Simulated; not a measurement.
## Structure relaxation of CsHgCl3

Computed with DFT PBE, scalar-relativistic, plane waves, PAW. Cutoff 420 eV, Γ-centred k mesh, Gaussian smearing, no spin polarisation in the final step.

A relaxed cell is given with its space group left out.

```
CELL_PARAMETERS angstrom
5.39595 0.00000 0.00000
0.00000 5.39595 0.00000
0.00000 0.00000 5.39595
ATOMIC_POSITIONS crystal
Cs 0.00000 0.00000 0.00000
Hg 0.50000 0.50000 0.50000
Cl 0.00000 0.50000 0.50000
Cl 0.50000 0.00000 0.50000
Cl 0.50000 0.50000 0.00000
```

Formation energies are uncorrected and refer to the elements' standard structures at the same level (Cl₂ as a molecule).

Task: What space group does it have?

Result: Pm-3m (No. 221). Conventional cell: a = 5.396 Å. Around Cs lie 12 Cl at 3.82 Å; Hg is coordinated by 6 Cl at 2.70 Å; around Cl lie 2 Hg at 2.70 Å.

Task: How far does it lie from the elements in energy?

Result: -1.21 eV/atom.

Task: Is it a metal?

Result: Yes, bands cross the Fermi level on the 8×8×8 mesh.

The final run used a 8×8×8 mesh on its 5-atom cell and 0.10 eV smearing. For metals, differences of a few meV/atom aren't resolved. Spin–orbit coupling is left out.

Symmetry holds off the tilts and polar distortions that many cubic perovskites undergo. Closed-shell ions balance this formula, so the missing gap can be the error of a semilocal functional.

Cost: 2 runs of about 0.46 core-minutes in all, on Intel Xeon Platinum 8488C (Sapphire Rapids) (shared hosts).